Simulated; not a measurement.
Crystal: Cr.

```
CELL_PARAMETERS angstrom
2.71400 0.00000 0.00000
-1.35700 2.35039 0.00000
0.00000 0.00000 4.41000
ATOMIC_POSITIONS crystal
Cr 0.66667 0.33333 0.75000
Cr 0.33333 0.66667 0.25000
```

This isn't the form of Cr at room conditions, which is bcc.

Below is the output of the program for this cell. Logs are shortened: lines on timing, memory, paths and dates and some standing lists are left out, and cuts for length are marked.

```text
Warning: RAYON_NUM_THREADS=2 ignored (pool sized by the plan → 2); use --threads N
Engine: dft, x86_64-unknown-linux-gnu
Pseudopotentials: kind: paw
Pseudopotential: Cr, paw, valence charge 14, recommended cutoff 420 eV (normal), Cr.paw
Functional definition: SPW92
  exchange = slater_x
  correlation = pw_c
Crystal: 2 atoms, lattice volume = 28.131 Å³
Basis set: ecut = 420 eV, 549 PW (Γ)
Bands: 21, of which v1, the nominal top of the filled ones, is band 14 counted from 1 (13 counted from 0)
Symmetry: 24 space group operations
Space group: P63/mmc (ITA 194), of the structure as read, at distance tolerance 3.0e-5 Å
Magnetic group: BNS 194.263 (UNI 1493), of the structure as read, at distance tolerance 3.0e-5 Å
k-points: 30 of 320
Non-local potential: Cr, projectors of the file, l = 0: 3, l = 1: 2, l = 2: 3, l = 3: 1
PAW form: soft (Blöchl's): semilocal exchange-correlation on the pseudo side does not see the compensation charge
PAW frozen core: Cr, regenerated for the run's functional, and the local potential with it (the file was generated under x = pbe(κ = 0.804, μ = 0.2195149727645171), c = pbe(β = 0.06672455060314922))
PAW one-centre angular grid: Cr, 590 points (default); XC on 64 Gauss nodes
Initial density: superposition of atomic densities (chi_scale 0.1, normalization cell)
Starting moments: Σ|m| = 6 μB on 2 of 2 sites
Initial wavefunctions: pseudopotential atomic-orbital guess
Functional: x = slater, c = lda
SCF 1 converged in 11 iterations: F = -6644.333453 eV  dr2 = 8.38e-10
  greatest PAW one-centre occupation: 1.000 electrons in one spin orbital (limit 2), on the Cr atom at site 1 (counted from 0), in its partial waves of l = 0
[... 141 lines left out ...]
  max |Σ_I F_I| component: 3.70e-17 eV/Å
--- Stress (GPa, compression-positive) ---
      -40.512676       0.000000       0.000000
        0.000000     -40.512676       0.000000
        0.000000       0.000000     -33.277967
  P = ⅓ Tr σ = -38.1011 GPa (-381.011 kbar)
--- Band table (eV; the first three rows and the last of 60) ---
  k-point 0 ↑: bands = ["-56.2329", "-56.1407", "-28.0703", "-27.6967", "-27.6967", "-27.6283", "-27.6283", "-27.5675", "7.8224", "11.3855", "14.3376", "14.3376", "14.3574", "14.7100", "14.7100", "15.1702", "15.1702", "15.3883", "16.4252", "16.4252", "22.2626"]
  k-point 1 ↑: bands = ["-56.2242", "-56.1496", "-28.0234", "-27.6902", "-27.6902", "-27.6348", "-27.6348", "-27.6166", "8.1725", "11.2210", "14.2302", "14.2562", "14.2562", "14.5929", "14.5929", "14.6192", "15.4156", "15.4156", "16.3995", "16.3995", "23.7672"]
  k-point 2 ↑: bands = ["-56.2012", "-56.1727", "-27.8994", "-27.7441", "-27.6731", "-27.6731", "-27.6520", "-27.6520", "9.1442", "10.4096", "13.8866", "13.9533", "14.2280", "14.2280", "14.3681", "14.3681", "15.8676", "15.8676", "16.2344", "16.2344", "26.9344"]
  k-point 29 ↓: bands = ["-55.5747", "-55.5708", "-27.4933", "-27.4774", "-27.3645", "-27.3233", "-27.1675", "-27.1503", "12.6746", "12.9253", "13.4653", "13.6781", "14.0608", "14.3261", "15.5464", "15.9103", "16.9356", "17.0919", "20.5998", "20.8358", "23.4151"]
--- Elastic constants: 3 strain directions × 2 members + reference (group order 24) ---
  dense FFT box of the reference and of every strained cell: 20×20×30
  strains applied: 11, 33, 23; error gains: componentwise 1.00 (the most a stress slope's error grows in a printed constant), spectral 1.41 (1 for all six strains in a standard setting)
  C = ∂σ_k/∂η_j (tension-positive GPa; Voigt order 11 22 33 23 13 12):
      -139.303     10.453    158.120      0.000      0.000      0.000
        10.453   -139.303    158.120      0.000      0.000      0.000
       163.808    163.808     56.291      0.000      0.000      0.000
         0.000      0.000      0.000    -87.996      0.000      0.000
         0.000      0.000      0.000      0.000    -87.996      0.000
         0.000      0.000      0.000      0.000      0.000    -74.878
  reference stress σ⁰ (GPa):     40.513     40.513     33.278     -0.000     -0.000     -0.000
  C* (energy form; C + prestress term) asymmetry max|C*_kj − C*_jk| = 1.547e0 GPa — a small one proves nothing (zero by symmetry where the batch's group is 432, −43m or m−3m); a large one is finite-difference/SCF noise where every solve meets its electron count
  moduli (Voigt/Reuss/Hill, GPa): K = 49.16/89.49/69.32   G = -87.15/-91.86/-89.51   E = -471.40   ν = 1.633
  mechanically stable: NO (min eigenvalue of sym C = -282.02 GPa)
  strain η (Voigt 11):  stress-route row diagonal C_11 = -139.30 GPa, energy-path curvature d²(F+E_count+ΔE)/dδ²/Ω₀ = -141.19 GPa
         δ    σ_11 (GPa)             F (eV)   n_scf  n_hpsi   n_pw
    -2.000e-3      40.7894       -6644.3477289      14   71948    567
     2.000e-3      40.2321       -6644.3192762      11   56350    572
  strain η (Voigt 33):  stress-route row diagonal C_33 = 56.29 GPa, energy-path curvature d²(F+E_count+ΔE)/dδ²/Ω₀ = 56.98 GPa
         δ    σ_33 (GPa)             F (eV)   n_scf  n_hpsi   n_pw
    -2.000e-3      33.1667       -6644.3451084      14   33724    567
     2.000e-3      33.3919       -6644.3217510       9   26093    570
  strain η (Voigt 23):  stress-route row diagonal C_44 = -88.00 GPa, energy-path curvature d²(F+E_count+ΔE)/dδ²/Ω₀ = -105.98 GPa
         δ    σ_23 (GPa)             F (eV)   n_scf  n_hpsi   n_pw
    -2.000e-3       0.1760       -6644.3334940      12   87611    567
     2.000e-3      -0.1760       -6644.3334940      11   95185    567
```

Question: What input gives this log?

Answer: Elastic constants with LDA, collinear spin, ferromagnetic start. The files as run (others can give the same):

input.yaml
```yaml
crystal:
  lattice:
    - [2.714, 0.0, 0.0]
    - [-1.357, 2.3503929459, 0.0]
    - [0.0, 0.0, 4.41]
  atoms:
    - { symbol: Cr, position: [0.6666666667, 0.3333333333, 0.75], spin: 3.0 }
    - { symbol: Cr, position: [0.3333333333, 0.6666666667, 0.25], spin: 3.0 }
hamiltonian:
  xc: lda
  pseudopotentials: { kind: paw }
magnetization:
  spin_polarized: true
kpoints:
  mp_grid: { grid: [8, 8, 5] }
scf:
  occupations: { method: fermi_dirac, width: 0.05 }
output:
  forces: true
  stress: true
elastic:
  mode: clamped_ion
  stencil: two_point
```

Potentials or basis: built-in PAW.
Launch:
```console
$ dft run input.yaml --threads 2 --pin off --max-ram 5632MiB --backend cpu --events-out ev --progress --plain --runs-dir out
```

Caveat: the cell is more than 3 GPa from zero pressure, which shifts response properties; the pressure on the cell as given is tens of GPa; the elastic tensor has a negative eigenvalue, so either the cell is unstable as it stands or the mesh is too thin; the PAW data sets come from PBE, with cores solved anew for the run's functional, which leaves a small shift of forces and pressure.

Time and hardware: the LDA elastic-constant run behind this (2 atoms in its input) needed 39 s on 2 threads of Intel Xeon at 2.5 GHz (Skylake/Cascade Lake), with a peak memory of 0.41 GiB. The host was shared, and the program was a development build.
